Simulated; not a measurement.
Crystal: BeCo.

```
CELL_PARAMETERS angstrom
2.60600 0.00000 0.00000
0.00000 2.60600 0.00000
0.00000 0.00000 2.60600
ATOMIC_POSITIONS crystal
Co 0.50000 0.50000 0.50000
Be 0.00000 0.00000 0.00000
```

Base run:

| Quantity | Value |
| --- | --- |
| Program | unnamed code |
| Functional | PBE |
| Potentials or basis | built-in PAW |
| Cutoff | 420 eV (not typed: the program's choice for these potentials) |
| k mesh | 10 × 10 × 10 |
| Occupations | fermi-dirac, width 0.05 eV |
| Spin | collinear spin, ferromagnetic start |
| Starting moments | [2.0, 0.0] μB |

Its results: band gap on the k mesh none (metal or under the smearing width); pressure -2.8 GPa.

Q: The run is repeated on the same cell with these changes: spin from collinear spin, ferromagnetic start to no spin polarisation. What comes out?

A: Band gap on the k mesh none (metal or under the smearing width); pressure -3.3 GPa.

Of two timed runs behind this (PBE single point; inputs of 2 atoms), the shorter took 0.64 s of wall time and the longer 1.7 s, on 2 threads of Intel Xeon Platinum 8375C (Ice Lake). The hosts were shared, so the times are rough. The program was a development build.
